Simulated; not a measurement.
**Cs2SnBr6: levels of theory**

Aim: for Cs2SnBr6, compare levels of theory; the runs are relaxing the atoms and single point.

Method: DFT PBE, scalar-relativistic, plane waves, PAW, and further levels as typed in the inputs.

### 1 The structure to begin with

It takes space group Fm-3m (No. 225, cubic). The conventional cell has a = 10.827 Å, b = 10.827 Å, c = 10.827 Å, α = 90.00°, β = 90.00°, γ = 90.00°. Around Cs (site symmetry -43m) lie 12 Br at 3.83 Å. Sn (site symmetry m-3m) is surrounded by 6 Br at 2.59 Å. Around Br (site symmetry 4mm) lie 1 Sn at 2.59 Å.

Coordinates:

```cif
data_structure
_symmetry_space_group_name_H-M 'P 1'
_symmetry_Int_Tables_number 1
_cell_length_a 7.6555
_cell_length_b 7.6555
_cell_length_c 7.6555
_cell_angle_alpha 60.000
_cell_angle_beta 60.000
_cell_angle_gamma 60.000
_cell_volume 317.25
loop_
_atom_site_label
_atom_site_type_symbol
_atom_site_fract_x
_atom_site_fract_y
_atom_site_fract_z
_atom_site_occupancy
Cs1 Cs 0.75000 0.75000 0.75000 1
Cs2 Cs 0.25000 0.25000 0.25000 1
Sn1 Sn 0.00000 0.00000 0.00000 1
Br1 Br 0.23935 0.23935 0.76065 1
Br2 Br 0.76065 0.76065 0.23935 1
Br3 Br 0.76065 0.23935 0.23935 1
Br4 Br 0.23935 0.76065 0.23935 1
Br5 Br 0.23935 0.76065 0.76065 1
Br6 Br 0.76065 0.23935 0.76065 1
```

The structure rests on an entry of the Materials Project (structure only); cell or positions may have been set otherwise for this series.

### 2 Relaxing the atoms: Cs2SnBr6, no spin

The input, input.yaml:

```yaml
crystal:
  lattice:
    - [0.0, 5.41325, 5.41325]
    - [5.41325, 0.0, 5.41325]
    - [5.41325, 5.41325, 0.0]
  atoms:
    - { symbol: Cs, position: [0.75, 0.75, 0.75] }
    - { symbol: Cs, position: [0.25, 0.25, 0.25] }
    - { symbol: Sn, position: [0.0, 0.0, 0.0] }
    - { symbol: Br, position: [0.23935161, 0.23935161, 0.76064839] }
    - { symbol: Br, position: [0.76064839, 0.76064839, 0.23935161] }
    - { symbol: Br, position: [0.76064839, 0.23935161, 0.23935161] }
    - { symbol: Br, position: [0.23935161, 0.76064839, 0.23935161] }
    - { symbol: Br, position: [0.23935161, 0.76064839, 0.76064839] }
    - { symbol: Br, position: [0.76064839, 0.23935161, 0.76064839] }
scf:
  occupations: { method: fixed }
output:
  forces: true
  stress: true
  eigenvalues: true
  write_density: true
  write_potential: true
  elf: true
  volumetric_format: npy
kpoints:
  mp_grid: { grid: [4, 4, 4] }
relax:
  f_tol: 0.003
  max_steps: 60
```

Started as:

```sh
dft run input.yaml --threads 4 --pin off --max-ram 16384MiB --backend cpu --events-out ev --progress --plain --runs-dir out
```

Standard output, shortened:

```text
Warning: output.stress: scf.convergence.dr2_threshold = 9e-9 eV (the default of a walk held to its f_tol) is looser than the 9e-10 eV advised for a printed stress (1e-10 eV for each atom of the cell: 9). What an SCF threshold leaves in a stress goes as its square root, and in the free [...]
Warning: RAYON_NUM_THREADS=4 ignored (pool sized by the plan → 4); use --threads N
[...]
Pseudopotentials: kind: paw
Pseudopotential: Cs, paw, valence charge 9, recommended cutoff 420 eV (normal), Cs.paw
Pseudopotential: Sn, paw, valence charge 14, recommended cutoff 420 eV (normal), Sn.paw
Pseudopotential: Br, paw, valence charge 7, recommended cutoff 420 eV (normal), Br.paw
Functional definition: PBE
[...]
Crystal: 9 atoms, lattice volume = 317.252 Å³
Basis set: ecut = 420 eV, 6183 PW (Γ), exchange–correlation on 108×108×108 points (8 copies of the dense FFT grid, shifted against one another)
Bands: 46, of which v1, the nominal top of the filled ones, is band 37 counted from 1 (36 counted from 0)
Symmetry: 48 space group operations
Space group: Fm-3m (ITA 225), of the structure as read, at distance tolerance 6.8e-5 Å
k-points: 8 of 64
[...]
SCF iter   1: F=—  HF=-34075.989125 eV  |F-HF|=—  |Δ(HF+E_count)|=         —  Δρ=5.39e-4  dr2=7.01e-4  ethr=1.77e-3  ⟨swp⟩=5.2  Hψ=1452  notcnv=0  defer=53
[...]
relax step   1: F+E_penalty+E_count = -34075.99493621 eV  Δ(F+E_penalty+E_count) = +0.000e0 eV  max|allowed force component| = 5.113e-1 eV/Å  Δτ_max = 0.0000 Å  (7 SCF iters, dr2 threshold 2.25e-7 eV, accepted)
[...]
SCF converged after 5 iterations
Free energy (F): -34076.072435 eV
[...]
E sigma→0 (E₀):  -34076.072435 eV
Fermi energy:    2.907541 eV
[...]
--- Forces (eV/Å), atoms counted from 1 ---
  atom   1  Cs     0.00000000    -0.00000000    -0.00000000
  atom   2  Cs    -0.00000000     0.00000000     0.00000000
  atom   3  Sn     0.00000000     0.00000000    -0.00000000
  atom   4  Br     0.00000000     0.00000000     0.00071182
  atom   5  Br     0.00000000     0.00000000    -0.00071182
  atom   6  Br     0.00071182    -0.00000000    -0.00000000
  atom   7  Br     0.00000000     0.00071182    -0.00000000
  atom   8  Br    -0.00071182     0.00000000     0.00000000
[...]
--- Stress (GPa, compression-positive) ---
        1.296853      -0.000000       0.000000
       -0.000000       1.296853      -0.000000
        0.000000       0.000000       1.296853
  P = ⅓ Tr σ = 1.2969 GPa (12.969 kbar)
--- Band table (eV; the first three rows and the last of 8) ---
[...]
--- Relaxed structure (4 steps of the walk, 4 accepted, 0 SCFs on fresh bases) ---
  F+E_penalty+E_count = -34076.07243496 eV   max|allowed force component| = 7.118e-4 eV/Å
  atoms:
    - { symbol: Cs, position: [0.7500000000000001, 0.7500000000000001, 0.7500000000000001] }
    - { symbol: Cs, position: [0.25, 0.25, 0.25] }
    - { symbol: Sn, position: [4.717865331812921e-19, -7.121306161226978e-20, -2.0473755213527767e-19] }
    - { symbol: Br, position: [0.2441744452848833, 0.2441744452848833, 0.7558255547151167] }
    - { symbol: Br, position: [0.7558255547151166, 0.7558255547151166, 0.2441744452848834] }
    - { symbol: Br, position: [0.7558255547151167, 0.2441744452848833, 0.2441744452848833] }
    - { symbol: Br, position: [0.2441744452848833, 0.7558255547151167, 0.2441744452848833] }
    - { symbol: Br, position: [0.2441744452848834, 0.7558255547151166, 0.7558255547151167] }
    - { symbol: Br, position: [0.7558255547151166, 0.2441744452848834, 0.7558255547151167] }
```

It took 5.5 s on 4 threads of AMD EPYC 9R14 (Zen 4), shared host; peak memory 0.87 GiB.

Relaxation path:

| step | E - E(step 1) (eV/cell) | largest force component (eV/Å) |
| --- | --- | --- |
| 1 | 0.0000 | 0.5113 |
| 2 | -0.0676 | 0.1658 |
| 3 | -0.0774 | 0.0173 |
| 4 | -0.0775 | 0.0007 |

Step 1 is the start.

The maps below are laid out on this run's own conventional cell (a, b, c = 10.826, 10.826, 10.826 Å).

Density in a lattice plane of the grid's cell (edges 10.83 and 10.83 Å, at 0.000 of the third edge), which holds Sn and Br.

Ten even steps from '0' (0.00 e/Å³) to '9' (16.84 e/Å³):
```
210000000000000000000001
000000000000000000000000
000000000000000000000000
000000000000000000000000
000000000000000000000000
000000000000000000000000
000000000000000000000000
000000000000000000000000
000000000001210000000000
000000000003930000000000
000000000001210000000000
000000000000000000000000
000000000000000000000000
000000000000000000000000
000000000000000000000000
000000000000000000000000
000000000000000000000000
000000000000000000000000
210000000000000000000001
930000000000000000000003
```
Columns run along the first of these edges and rows up along the second, over one cell in 24 and 20 even steps from the bottom left corner. Atoms in the plane (fractional): Sn at (0.00, 0.00), Sn at (0.50, 0.50), Br at (0.00, 0.24), Br at (0.50, 0.74), Br at (0.00, 0.76), Br at (0.50, 0.26), Br at (0.24, 0.00), Br at (0.74, 0.50), Br at (0.26, 0.50), Br at (0.76, 0.00).

ELF in the same plane.

Ten even steps from '0' (0.00) to '9' (0.90):
```
022588698400000489688522
332158995001210059985123
885103530057875003530158
379610000699699600001697
039820002893039820002893
699600001697379610000699
875003530158885103530057
210059985123332158995001
000489688522022588698400
001693019620002691039610
000489688522022588698400
210059985123332158995001
875003530158885103530057
699600001697379610000699
039820002893039820002893
379610000699699600001697
885103530057875003530158
332158995001210059985123
022588698400000489688522
002691039610001693019620
```
Columns run along the first of these edges and rows up along the second, over one cell in 24 and 20 even steps from the bottom left corner. Atoms in the plane (fractional): Sn at (0.00, 0.00), Sn at (0.50, 0.50), Br at (0.00, 0.24), Br at (0.50, 0.74), Br at (0.00, 0.76), Br at (0.50, 0.26), Br at (0.24, 0.00), Br at (0.74, 0.50), Br at (0.26, 0.50), Br at (0.76, 0.00).

Both are smooth fields of the valence electrons: close to the nuclei they are not physical.

Outside the cores ELF peaks at 0.91 beside Br, off the lines to its neighbours, 0.9 Å from Br; 0.84 in the shell around Br, 0.9 Å from Br.

### 3 Single point: LDA

It takes the final geometry of step 2.

The input, input.yaml:

```yaml
crystal:
  lattice:
    - [0.0, 5.41325, 5.41325]
    - [5.41325, 0.0, 5.41325]
    - [5.41325, 5.41325, 0.0]
  atoms:
    - { symbol: Cs, position: [0.75, 0.75, 0.75] }
    - { symbol: Cs, position: [0.25, 0.25, 0.25] }
    - { symbol: Sn, position: [0.0, 0.0, 0.0] }
    - { symbol: Br, position: [0.2441744453, 0.2441744453, 0.7558255547] }
    - { symbol: Br, position: [0.7558255547, 0.7558255547, 0.2441744453] }
    - { symbol: Br, position: [0.7558255547, 0.2441744453, 0.2441744453] }
    - { symbol: Br, position: [0.2441744453, 0.7558255547, 0.2441744453] }
    - { symbol: Br, position: [0.2441744453, 0.7558255547, 0.7558255547] }
    - { symbol: Br, position: [0.7558255547, 0.2441744453, 0.7558255547] }
scf:
  occupations: { method: fixed }
output:
  forces: false
  stress: false
  eigenvalues: true
  efg: { contact_densities: true }
  populations: true
kpoints:
  mp_grid: { grid: [4, 4, 4] }
hamiltonian:
  xc: lda
```

Started as:

```sh
dft run input.yaml --threads 4 --pin off --max-ram 16384MiB --backend cpu --events-out ev --progress --plain --runs-dir out
```

Standard output, shortened:

```text
Warning: RAYON_NUM_THREADS=4 ignored (pool sized by the plan → 4); use --threads N
Sn, Cs: output.efg is read without spin–orbit coupling, which moves field gradients at and beside such atoms by some per cent and up to a factor of two; PAW files take it under magnetization.noncollinear and magnetization.spin_orbit
[...]
[... 4 set-up lines as earlier in the session ...]
Functional definition: SPW92
[...]
Crystal: 9 atoms, lattice volume = 317.252 Å³
Basis set: ecut = 420 eV, 6183 PW (Γ)
Bands: 46, of which v1, the nominal top of the filled ones, is band 37 counted from 1 (36 counted from 0)
[... 1 set-up line as earlier in the session ...]
[...]
            electrostatic potential = -4906.864140 V   contact ρ = 291868.622185 e/Å³
  atom   6  Br V_zz =   +37.714510   η = 0.0000   by run symmetry: allowed
            electrostatic potential = -4906.864140 V   contact ρ = 291868.622185 e/Å³
  atom   7  Br V_zz =   +37.714510   η = 0.0000   by run symmetry: allowed
            electrostatic potential = -4906.864140 V   contact ρ = 291868.622185 e/Å³
  atom   8  Br V_zz =   +37.714510   η = 0.0000   by run symmetry: allowed
            electrostatic potential = -4906.864140 V   contact ρ = 291868.622185 e/Å³
[...]
            electrostatic potential = -4906.864140 V   contact ρ = 291868.622185 e/Å³
--- Band table (eV; the first three rows and the last of 8) ---
[...]
--- Löwdin populations: 9 sites ---
  site symbol       q [e]
     0     Cs      8.2962
     1     Cs      8.2962
     2     Sn     13.2719
     3     Br      7.3016
     4     Br      7.3016
     5     Br      7.3016
     6     Br      7.3016
     7     Br      7.3016
     8     Br      7.3016
  spilling = 0.004404 (of n_electrons = 74.000000)
```

Wall time 2.4 s (4 threads of AMD EPYC 9R14 (Zen 4), shared host); peak memory 0.9 GiB.

Site by site:

```
atom  Löwdin electrons
 Cs1              8.30
 Cs2              8.30
 Sn3             13.27
 Br4              7.30
 Br5              7.30
 Br6              7.30
 Br7              7.30
 Br8              7.30
 Br9              7.30
```

The Löwdin counts miss 0.33 of the 74 electrons, which the atomic orbitals do not span, so they are no charges.

### 4 Single point: PBE

It takes the final geometry of step 2.

input.yaml: that of step 3 with these lines changed.

```diff
@@ -26,2 +26,2 @@
 hamiltonian:
-  xc: lda
+  xc: pbe
```

Started as:

```sh
dft run input.yaml --threads 4 --pin off --max-ram 16384MiB --backend cpu --events-out ev --progress --plain --runs-dir out
```

Standard output, shortened:

```text
Warning: RAYON_NUM_THREADS=4 ignored (pool sized by the plan → 4); use --threads N
Sn, Cs: output.efg is read without spin–orbit coupling, which moves field gradients at and beside such atoms by some per cent and up to a factor of two; PAW files take it under magnetization.noncollinear and magnetization.spin_orbit
[...]
[... 5 set-up lines as earlier in the session ...]
[...]
Crystal: 9 atoms, lattice volume = 317.252 Å³
Basis set: ecut = 420 eV, 6183 PW (Γ)
Bands: 46, of which v1, the nominal top of the filled ones, is band 37 counted from 1 (36 counted from 0)
[... 1 set-up line as earlier in the session ...]
[...]
            electrostatic potential = -4906.689785 V   contact ρ = 293244.334540 e/Å³
  atom   6  Br V_zz =   +37.641096   η = 0.0000   by run symmetry: allowed
            electrostatic potential = -4906.689785 V   contact ρ = 293244.334540 e/Å³
  atom   7  Br V_zz =   +37.641096   η = 0.0000   by run symmetry: allowed
            electrostatic potential = -4906.689785 V   contact ρ = 293244.334540 e/Å³
  atom   8  Br V_zz =   +37.641096   η = 0.0000   by run symmetry: allowed
            electrostatic potential = -4906.689785 V   contact ρ = 293244.334540 e/Å³
[...]
            electrostatic potential = -4906.689785 V   contact ρ = 293244.334540 e/Å³
--- Band table (eV; the first three rows and the last of 8) ---
[...]
--- Löwdin populations: 9 sites ---
  site symbol       q [e]
     0     Cs      8.2835
     1     Cs      8.2835
     2     Sn     13.2206
     3     Br      7.3184
     4     Br      7.3184
     5     Br      7.3184
     6     Br      7.3184
     7     Br      7.3184
     8     Br      7.3184
  spilling = 0.004077 (of n_electrons = 74.000000)
```

Wall time 2.4 s (4 threads of AMD EPYC 9R14 (Zen 4), shared host); peak memory 0.92 GiB.

By site:

```
atom  Löwdin electrons
 Cs1              8.28
 Cs2              8.28
 Sn3             13.22
 Br4              7.32
 Br5              7.32
 Br6              7.32
 Br7              7.32
 Br8              7.32
 Br9              7.32
```

The Löwdin counts miss 0.30 of the 74 electrons, which the atomic orbitals do not span, so they are no charges.

### 5 Single point: r2SCAN

It takes the final geometry of step 2.

input.yaml: that of step 4 with these lines changed.

```diff
@@ -23,2 +23,6 @@
   populations: true
+  write_density: true
+  write_potential: true
+  elf: true
+  volumetric_format: npy
 kpoints:
@@ -26,2 +30,2 @@
 hamiltonian:
-  xc: pbe
+  xc: r2scan
```

Started as:

```sh
dft run input.yaml --threads 4 --pin off --max-ram 16384MiB --backend cpu --events-out ev --progress --plain --runs-dir out
```

Standard output, shortened:

```text
Warning: RAYON_NUM_THREADS=4 ignored (pool sized by the plan → 4); use --threads N
Sn, Cs: output.efg is read without spin–orbit coupling, which moves field gradients at and beside such atoms by some per cent and up to a factor of two; PAW files take it under magnetization.noncollinear and magnetization.spin_orbit
[...]
[... 1 set-up line as earlier in the session ...]
Pseudopotential: Cs, paw, valence charge 9, recommended cutoff 500 eV (meta_gga), Cs.paw
Pseudopotential: Sn, paw, valence charge 14, recommended cutoff 500 eV (meta_gga), Sn.paw
Pseudopotential: Br, paw, valence charge 7, recommended cutoff 500 eV (meta_gga), Br.paw
Functional definition: r2SCAN
[...]
Crystal: 9 atoms, lattice volume = 317.252 Å³
Basis set: ecut = 500 eV, 7991 PW (Γ), exchange–correlation on 240×240×240 points (64 copies of the dense FFT grid, shifted against one another)
[...]
            electrostatic potential = -4906.681476 V   contact ρ = 293002.100123 e/Å³
  atom   6  Br V_zz =   +37.336600   η = 0.0000   by run symmetry: allowed
            electrostatic potential = -4906.681476 V   contact ρ = 293002.100123 e/Å³
  atom   7  Br V_zz =   +37.336600   η = 0.0000   by run symmetry: allowed
            electrostatic potential = -4906.681476 V   contact ρ = 293002.100123 e/Å³
  atom   8  Br V_zz =   +37.336600   η = 0.0000   by run symmetry: allowed
            electrostatic potential = -4906.681476 V   contact ρ = 293002.100123 e/Å³
[...]
            electrostatic potential = -4906.681476 V   contact ρ = 293002.100123 e/Å³
--- Band table (eV; the first three rows and the last of 8) ---
[...]
--- Löwdin populations: 9 sites ---
  site symbol       q [e]
     0     Cs      8.2743
     1     Cs      8.2743
     2     Sn     13.1264
     3     Br      7.3388
     4     Br      7.3388
     5     Br      7.3388
     6     Br      7.3388
     7     Br      7.3388
     8     Br      7.3388
  spilling = 0.003951 (of n_electrons = 74.000000)
```

It took 4.1 s on 4 threads of AMD EPYC 9R14 (Zen 4), shared host; peak memory 1.7 GiB.

By site:

```
atom  Löwdin electrons
 Cs1              8.27
 Cs2              8.27
 Sn3             13.13
 Br4              7.34
 Br5              7.34
 Br6              7.34
 Br7              7.34
 Br8              7.34
 Br9              7.34
```

The Löwdin counts miss 0.29 of the 74 electrons, which the atomic orbitals do not span, so they are no charges.

The maps below are laid out on this run's own conventional cell (a, b, c = 10.826, 10.826, 10.826 Å).

Density in a lattice plane of the grid's cell (edges 10.83 and 10.83 Å, at 0.000 of the third edge), which holds Sn and Br.

Values in e/Å³, 12 rows by 12 columns:
```
 0.86  0.20  0.31  0.80  0.19  0.02  0.02  0.02  0.19  0.80  0.31  0.20
 0.95  0.31  0.04  0.04  0.03  0.19  0.60  0.19  0.03  0.04  0.04  0.31
 0.07  0.80  0.04  0.01  0.04  0.80  0.07  0.80  0.04  0.01  0.04  0.80
 0.60  0.19  0.03  0.04  0.04  0.31  0.95  0.31  0.04  0.04  0.03  0.19
 0.02  0.02  0.19  0.80  0.31  0.20  0.86  0.20  0.31  0.80  0.19  0.02
 0.00  0.02  0.60  0.07  0.95  0.86 16.91  0.86  0.95  0.07  0.60  0.02
 0.02  0.02  0.19  0.80  0.31  0.20  0.86  0.20  0.31  0.80  0.19  0.02
 0.60  0.19  0.03  0.04  0.04  0.31  0.95  0.31  0.04  0.04  0.03  0.19
 0.07  0.80  0.04  0.01  0.04  0.80  0.07  0.80  0.04  0.01  0.04  0.80
 0.95  0.31  0.04  0.04  0.03  0.19  0.60  0.19  0.03  0.04  0.04  0.31
 0.86  0.20  0.31  0.80  0.19  0.02  0.02  0.02  0.19  0.80  0.31  0.20
16.91  0.86  0.95  0.07  0.60  0.02  0.00  0.02  0.60  0.07  0.95  0.86
```
Columns run along the first of these edges and rows up along the second, over one cell in 12 and 12 even steps from the bottom left corner. Atoms in the plane (fractional): Sn at (0.00, 0.00), Sn at (0.50, 0.50), Br at (0.00, 0.24), Br at (0.50, 0.74), Br at (0.00, 0.76), Br at (0.50, 0.26), Br at (0.24, 0.00), Br at (0.74, 0.50), Br at (0.26, 0.50), Br at (0.76, 0.00).

ELF in the same plane.

Ten even steps from '0' (0.00) to '9' (0.90):
```
022588698400000489688522
332159996001210069995123
885103530058885003530158
279610000799699700001697
039830003893039830003893
699700001697279610000799
885003530158885103530058
210069995123332159996001
000489688522022588698400
001693019620002691039610
000489688522022588698400
210069995123332159996001
885003530158885103530058
699700001697279610000799
039830003893039830003893
279610000799699700001697
885103530058885003530158
332159996001210069995123
022588698400000489688522
002691039610001693019620
```
Columns run along the first of these edges and rows up along the second, over one cell in 24 and 20 even steps from the bottom left corner. Atoms in the plane (fractional): Sn at (0.00, 0.00), Sn at (0.50, 0.50), Br at (0.00, 0.24), Br at (0.50, 0.74), Br at (0.00, 0.76), Br at (0.50, 0.26), Br at (0.24, 0.00), Br at (0.74, 0.50), Br at (0.26, 0.50), Br at (0.76, 0.00).

Both are smooth fields of the valence electrons: close to the nuclei they are not physical.

The highest ELF values outside the cores: 0.91 beside Br, off the lines to its neighbours, 0.9 Å from Br; 0.84 in the shell around Br, 0.9 Å from Br.

### 6 Results

```
step   level  volume (Å³/atom)  pressure (GPa)  energy (eV)  gap on the mesh (eV)   time
   2     PBE             35.25             1.3   -34076.072                  1.22  5.5 s
   3     LDA             35.25             n/a   -33063.584                  1.00  2.4 s
   4     PBE             35.25             n/a   -34076.073                  1.22  2.4 s
   5  r2SCAN             35.25             n/a   -34180.646                  1.58  4.1 s
```

Totals of different systems or levels have different zeros; only balanced differences at one level mean anything.

**Reading.** The gap on the mesh runs from 1.00 eV with LDA to 1.58 eV with r2SCAN.
